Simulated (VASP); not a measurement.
# Cr (Im-3m) in VASP: settings compared

One crystal, Cr, is run at these levels: LDA, RPBE; tasks: single point.

All numbers are computed with VASP 6.6.1; they aren't measurements. Logs are shortened: lines on timing, memory, paths and dates and some standing lists are left out, and cuts for length are marked.

## Step 1: The structure

The structure is cubic, space group Im-3m (No. 229). Conventional cell: a = 2.969 Å, b = 2.969 Å, c = 2.969 Å, α = 90.00°, β = 90.00°, γ = 90.00°. Cr (site symmetry m-3m) is surrounded by 8 Cr at 2.57 Å.

## Step 2: Single point, LDA, collinear spin, ferromagnetic start

Contents of run.py:

```python
from ase.calculators.vasp import Vasp
from ase.dft.bandgap import bandgap
from ase.io import read

atoms = read('POSCAR')
atoms.set_initial_magnetic_moments([3.0])
calc = Vasp(
    directory='calc',
    xc='lda',
    pp='LDA',
    setups='recommended',
    pp_version='54',
    prec='Accurate',
    encut=520,
    ediff=1e-06,
    ismear=0,
    sigma=0.02,
    lreal=False,
    lasph=True,
    nelm=100,
    algo='Normal',
    isif=2,
    lwave=False,
    lcharg=True,
    ispin=2,
    lorbit=11,
    lmaxmix=4,
    lelf=True,
    lvhar=True,
    kpts=[12, 12, 12],
    gamma=True,
    nbands=16,
)
atoms.calc = calc

print('energy (eV):', atoms.get_potential_energy())
print('free energy (eV):', atoms.get_potential_energy(force_consistent=True))
print('forces (eV/A):')
print(atoms.get_forces())
print('stress (eV/A^3, Voigt):', atoms.get_stress())
print('Fermi level (eV):', calc.get_fermi_level())
print('moment (muB):', atoms.get_magnetic_moment())
print('site moments (muB):', atoms.get_magnetic_moments())
gap, top, bottom = bandgap(calc)
print('band gap (eV):', gap, 'from (spin, k, band)', top, 'to', bottom)
```

Contents of POSCAR:

```
Cr
1.0
   -1.4844496776      1.4844496776      1.4844496776
    1.4844496776     -1.4844496776      1.4844496776
    1.4844496776      1.4844496776     -1.4844496776
Cr
1
Direct
    0.0000000000      0.0000000000      0.0000000000
```

Potentials or basis: VASP PAW LDA potentials, release 54 (Cr_pv).

Command:

```bash
$ python run.py
```

Output:

```text
energy (eV): -10.31765515
free energy (eV): -10.31773639
forces (eV/A):
[[ 0. -0.  0.]]
stress (eV/A^3, Voigt): [ 0.2381014  0.2381014  0.2381014 -0.        -0.        -0.       ]
Fermi level (eV): 9.11042693
moment (muB): 6.23e-05
site moments (muB): [0.]
band gap (eV): 0.0 from (spin, k, band) (None, None, None) to (None, None, None)
```

OUTCAR:

```text
ENCUT = 520.000000
   EDIFF = 1.00e-06
   PREC = Accurate
   ISIF = 2
   ISMEAR = 0
   ISPIN = 2
   LORBIT = 11
   NELM = 100
   LASPH = .TRUE.
   LREAL = .FALSE.

 ion  position               nearest neighbor table
   1  0.000  0.000  0.000-

  LATTYP: Found a body centered cubic cell.
 ALAT       =     2.9688993552

  Lattice vectors:

 A1 = (  -1.4844496776,   1.4844496776,   1.4844496776)
 A2 = (   1.4844496776,  -1.4844496776,   1.4844496776)
 A3 = (   1.4844496776,   1.4844496776,  -1.4844496776)

Analysis of symmetry for initial positions (statically):
=====================================================================
 Subroutine PRICEL returns:
 Original cell was already a primitive cell.

 Routine SETGRP: Setting up the symmetry group for a
 body centered cubic supercell.

 Subroutine GETGRP returns: Found 48 space group operations
 (whereof 48 operations were pure point group operations)
 out of a pool of 48 trial point group operations.

The static configuration has the point symmetry O_h .

Analysis of symmetry for dynamics (positions and initial velocities):
=====================================================================
 Subroutine PRICEL returns:
 Original cell was already a primitive cell.

 Routine SETGRP: Setting up the symmetry group for a
 body centered cubic supercell.

 Subroutine GETGRP returns: Found 48 space group operations
 (whereof 48 operations were pure point group operations)
 out of a pool of 48 trial point group operations.

The dynamic configuration has the point symmetry O_h .

Analysis of structural, dynamic, and magnetic symmetry:
=====================================================================
 Subroutine PRICEL returns:
 Original cell was already a primitive cell.

 Routine SETGRP: Setting up the symmetry group for a
 body centered cubic supercell.

 Subroutine GETGRP returns: Found 48 space group operations
 (whereof 48 operations were pure point group operations)
 out of a pool of 48 trial point group operations.

The overall configuration has the point symmetry O_h .

 Subroutine INISYM returns: Found 48 space group operations
 (whereof 48 operations are pure point group operations),
 and found     1 'primitive' translations

----------------------------------------------------------------------------------------

                                     Primitive cell

  volume of cell :      13.0845

  direct lattice vectors                    reciprocal lattice vectors
    -1.484449678  1.484449678  1.484449678     0.000000000  0.336825160  0.336825160
     1.484449678 -1.484449678  1.484449678     0.336825160  0.000000000  0.336825160
     1.484449678  1.484449678 -1.484449678     0.336825160  0.336825160  0.000000000

  length of vectors
     2.571142263  2.571142263  2.571142263     0.476342709  0.476342709  0.476342709

  position of ions in fractional coordinates (direct lattice)
     0.000000000  0.000000000  0.000000000

  ion indices of the primitive-cell ions
   primitive index   ion index
                 1           1

----------------------------------------------------------------------------------------

 KPOINTS: KPOINTS created by Atomic Simulation Env

Automatic generation of k-mesh.
 Grid dimensions read from file:
 generate k-points for:   12   12   12

 Generating k-lattice:

  Cartesian coordinates                     Fractional coordinates (reciprocal lattice)
     0.000000000  0.028068763  0.028068763     0.083333333  0.000000000  0.000000000
     0.028068763  0.000000000  0.028068763     0.000000000  0.083333333  0.000000000
     0.028068763  0.028068763  0.000000000     0.000000000  0.000000000  0.083333333

  Length of vectors
     0.039695226  0.039695226  0.039695226

[... 84 lines left out ...]
   NFREE  =      0    steps in history (QN), initial steepest desc. (CG)
   ISIF   =      2    stress and relaxation
   ISYM   =      2    0-nonsym 1-usesym 2-fastsym
   POTIM  = 0.5000    time-step for ionic-motion
   TEBEG  =    0.0;   TEEND  =   0.0 temperature during run
   PSTRESS=    0.0 pullay stress
   NELECT =      12.0000    total number of electrons
   NUPDOWN=      -1.0000    fix difference up-down
   EMIN   =  10.00;   EMAX   =-10.00  energy-range for DOS
   EFERMI =   0.00;   METHOD = LEGACY
   ISMEAR =     0;   SIGMA  =   0.02  broadening in eV -4-tet -1-fermi 0-gaus
   EFERMI_NEDOS =   21; number of points for ismear=-14 and -15
   IALGO  =     38    algorithm
   IMIX   =      4    mixing-type and parameters
     AMIX     =   0.40;   BMIX     =  1.00
     AMIX_MAG =   1.60;   BMIX_MAG =  1.00
  volume/ion in A,a.u.               =      13.08        88.30
  Fermi-wavevector in a.u.,A,eV,Ry     =   1.590559  3.005721 34.421077  2.529878
  Thomas-Fermi vector in A             =   2.689235
   LORBIT       =     11    0 simple, 1 ext, 2 COOP (PROOUT), +10 PAW based schemes
   GGA     = CA    functional components
   LHFCALC =     F    Hartree Fock is set to
   AEXX    =    0.0000 exact exchange contribution
   IVDW    =     0    specifies the selected vdW correction
   LEPSILON=     F    determine dielectric tensor
   LRPA    =     F    only Hartree local field effects (RPA)
 spin polarized calculation
 Gauss-broadening in eV      SIGMA  =   0.02
  energy-cutoff  :      520.00
  volume of cell :       13.08
 maximum number of plane-waves:       370
   NGX =  9   NGY =  9   NGZ =  9

 number of electron      12.0000008 magnetization      -0.0003117

 number of electron      12.0000008 magnetization       0.0000623

 Free energy of the ion-electron system (eV)
  ---------------------------------------------------
  ext. energy  EPLUGINS =         0.00000000
  ---------------------------------------------------
  free energy    TOTEN  =       -10.31773639 eV

  energy without entropy =      -10.31757391  energy(sigma->0) =      -10.31765515

 E-fermi :   9.1104     XC(G=0): -13.2828

 val. band max:        9.0119644058   @ k =   0.1667   0.0000   0.0000
 cond. band min:       9.1267028298   @ k =   0.4167   0.0833   0.0000
 fundamental gap:      0.1147384240
 Fermi energy:         9.1104269348

 spin component 1

 k-point     1 :       0.0000    0.0000    0.0000
  band No.  band energies     occupation
      1     -33.3649      1.00000
      2     -33.3649      1.00000
      3     -33.3649      1.00000
      4       1.7676      1.00000
      5       8.3402      1.00000
      6       8.3402      1.00000
[... 739 lines left out ...]
      5       7.4197      1.00000
      6       8.0900      1.00000
[... 8 lines left out ...]
     15      35.0212      0.00000
     16      38.0510      0.00000

 [... further k-points ...]

 spin component 2

 k-point     1 :       0.0000    0.0000    0.0000
  band No.  band energies     occupation
      1     -33.3649      1.00000
      2     -33.3649      1.00000
      3     -33.3649      1.00000
      4       1.7676      1.00000
      5       8.3402      1.00000
      6       8.3402      1.00000
[... 739 lines left out ...]
      5       7.4197      1.00000
      6       8.0901      1.00000
[... 8 lines left out ...]
     15      35.0212      0.00000
     16      38.0511      0.00000

 [... further k-points ...]

------------------------ aborting loop because EDIFF is reached ----------------------------------------

 total charge

# of ion       s       p       d       tot
------------------------------------------
    1        0.389   6.321   4.118  10.827

 magnetization (x)

# of ion       s       p       d       tot
------------------------------------------
    1       -0.000   0.000   0.000   0.000

  FORCE on cell =-STRESS in cart. coord.  units (eV):
  Direction    XX          YY          ZZ          XY          YZ          ZX
  --------------------------------------------------------------------------------------
  -------------------------------------------------------------------------------------
  Total       -3.1154314     -3.1154314     -3.1154314      0.0000000      0.0000000      0.0000000
  in kB     -381.4805032   -381.4805032   -381.4805032      0.0000000      0.0000000      0.0000000
  external PRESSURE =    -381.4805032 kB  Pullay stress =       0.0000000 kB

 VOLUME and BASIS-vectors are now :
 -----------------------------------------------------------------------------
  energy-cutoff  :      520.00
  volume of cell :       13.08
      direct lattice vectors                 reciprocal lattice vectors
    -1.484449678  1.484449678  1.484449678     0.000000000  0.336825160  0.336825160
     1.484449678 -1.484449678  1.484449678     0.336825160  0.000000000  0.336825160
     1.484449678  1.484449678 -1.484449678     0.336825160  0.336825160  0.000000000

 POSITION                                       TOTAL-FORCE (eV/Angst)
 -----------------------------------------------------------------------------------
      0.00000      0.00000      0.00000         0.000000     -0.000000      0.000000
 -----------------------------------------------------------------------------------
    total drift:                                0.000000     -0.000000      0.000000

  FREE ENERGIE OF THE ION-ELECTRON SYSTEM (eV)
  ---------------------------------------------------
  free  energy   TOTEN  =       -10.3177363894 eV

  energy  without entropy=      -10.3175739092  energy(sigma->0) =      -10.31765515

 total charge

# of ion       s       p       d       tot
------------------------------------------
    1        0.389   6.321   4.118  10.827

 magnetization (x)

# of ion       s       p       d       tot
------------------------------------------
    1       -0.000   0.000   0.000   0.000
```

INCAR:

```text
ENCUT = 520.000000
SIGMA = 0.020000
EDIFF = 1.00e-06
ALGO = Normal
PREC = Accurate
ISIF = 2
ISMEAR = 0
ISPIN = 2
LMAXMIX = 4
LORBIT = 11
NBANDS = 16
NELM = 100
LASPH = .TRUE.
LCHARG = .TRUE.
LELF = .TRUE.
LVHAR = .TRUE.
LWAVE = .FALSE.
LREAL = .FALSE.
MAGMOM = 1*3.0000
```

It took 20 s on 1 thread of Intel Xeon 6975P-C (Granite Rapids), shared host; peak memory 0.13 GiB.

What came out:

```yaml
Free_energy: -10.3177 eV
Pressure: -38.1 GPa
Band_gap_on_the_k_mesh: none (metal or under the smearing width)
Net_moment: 0.00 μB per cell
Valence_electrons_inside_the_program's_atomic_spheres: Cr 10.83
```

Levels at points of the mesh, in eV from the Fermi level:
Spin up:
```tsv
k point	band 4	band 5	band 6	band 7	band 8	band 9
(0.00, 0.00, 0.00)	-7.34	-0.77	-0.77	-0.77	0.91	0.91
(0.50, 0.00, 0.00)	-3.86	-2.07	0.91	0.93	1.18	2.40
(0.50, 0.50, 0.50)	-3.65	-3.65	2.08	2.08	2.08	5.29
```
Spin down:
```tsv
k point	band 2	band 3	band 4	band 5	band 6	band 7	band 8	band 9	band 10	band 11
(0.00, 0.00, 0.00)	-42.48	-42.48	-7.34	-0.77	-0.77	-0.77	0.91	0.91	5.29	21.36
(0.50, 0.00, 0.00)	-42.68	-42.48	-3.86	-2.07	0.91	0.93	1.18	2.40	5.29	8.54
(0.50, 0.50, 0.50)	-42.92	-42.92	-3.65	-3.65	2.08	2.08	2.08	5.29	9.54	9.54
```

Caveat: the starting moments collapsed, and a magnetic state may lie lower; the pressure on the cell as given is tens of GPa.

[end of part 1 of 2]
